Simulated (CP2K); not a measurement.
## NbRu under changes of volume

One of the cells (15.210 Å³/atom); the others are scaled copies at fixed shape and fractional positions:

```xyz
2
Lattice="3.0000 0.0000 0.0000 0.0000 3.0000 0.0000 0.0000 0.0000 3.3800" Properties=species:S:1:pos:R:3 pbc="T T T"
Ru    1.5000    1.5000    1.6900
Nb    0.0000    0.0000    0.0000
```

* Program: CP2K 2026.2
* Functional: PBEsol
* Potentials or basis: POTENTIAL_UZH Ru GTH-PBE-q16, Nb GTH-PBE-q13; TZVP-MOLOPT-PBE-GTH basis
* Density cutoff: 6123 eV
* k mesh: 9 × 9 × 8
* Occupations: fermi-dirac, width 0.05 eV
* Spin: no spin polarisation

| volume (Å³/atom) | energy over the lowest point (meV/atom) | pressure (GPa) |
| --- | --- | --- |
| 14.297 | ? | ? |
| 14.602 | 60.85 | 20.3 |
| 14.906 | 29.04 | 13.6 |
| 15.210 | 9.15 | 7.6 |
| 15.514 | 0.00 | 2.2 |
| 15.818 | 0.56 | -2.6 |
| 16.123 | 9.90 | -7.0 |

Problem. What does the run at 14.297 Å³/atom give?

Solution. Energy over the lowest point 105.87 meV/atom; pressure 27.6 GPa.

Worked out: A Birch-Murnaghan fit of order 3 (a polynomial in V^(-2/3)) to the other rows has its minimum at 15.65 Å³/atom with B0 = V·E''(V) = 251 GPa and B' = 4.3 at fixed shape and positions, which overstates the stiffness. It gives 106.06 meV/atom at 14.297 Å³/atom, against the run's 105.87, and -dE/dV = 27.5 GPa, against 27.6.

Energies are extrapolated to zero smearing.

Caveats: the potentials were made for another functional, which shifts forces and pressure; the basis of atomic orbitals isn't converged, which shifts pressures, moduli and gaps.

Cost: 7 timed runs behind this (PBEsol single point; inputs of 2 atoms) took 74 s to 1.8 min of wall time each (median 84 s), on one thread of Arm Neoverse V2. Launch command: `OMP_NUM_THREADS=1 cp2k.psmp -i nbru_eos.inp -o nbru_eos.out`. The hosts were shared, so the times are rough.
